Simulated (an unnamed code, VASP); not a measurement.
One calculation of ZrH3, two programs

```
Zr H
1.0
     3.12604    0.00000    0.00000
     0.00000    3.12604    0.00000
     0.00000    0.00000    3.12604
Zr H
1 3
Direct
  0.98661 0.97520 0.96117
  0.00000 0.50000 0.50000
  0.50000 0.00000 0.50000
  0.50000 0.50000 0.00000
```

The cell comes from a database or a generator and needn't be the stable form of this composition.

Alike in both runs: task single point; functional PBEsol; k mesh 12 × 12 × 12; occupations gaussian, width 0.05 eV; no spin polarisation.

|  | VASP | unnamed code |
| --- | --- | --- |
| version | VASP 6.6.1 | unnamed code |
| potentials or method | VASP PAW PBE potentials, release 64 (Zr_sv, H) | scalar-relativistic, plane waves, PAW |
| plane-wave cutoff (eV) | 520 | 420 |
| valence electrons in the cell | 15 | 15 |

```csv
,VASP,unnamed code,unnamed code less VASP
gap on the k mesh at the Fermi level (eV),none,none,-
pressure (GPa),-3.4,-3.4,+0.02
largest component of the traceless stress (GPa),1.11,1.12,+0.003
rms of the force components (eV/Å),0.283,0.281,-0.0020
```

Atom by atom the forces differ by 0.002 eV/Å (rms over components). A gap of «none» marks a metal or a gap that the smearing closes.

Caveats: the PAW data sets were made with another functional, which shifts forces and pressure a little (VASP).

Run times:

- unnamed code: 85 s of wall time on 1 thread of an Arm Neoverse N1, started by `dft run input.yaml --threads 1 --pin off --max-ram 2560MiB --backend cpu --events-out ev --progress --plain --runs-dir out`.

Each time is that of a single run on a host shared with other jobs, which can slow it. A time includes anything else that the run computed. The unnamed code was a development build.
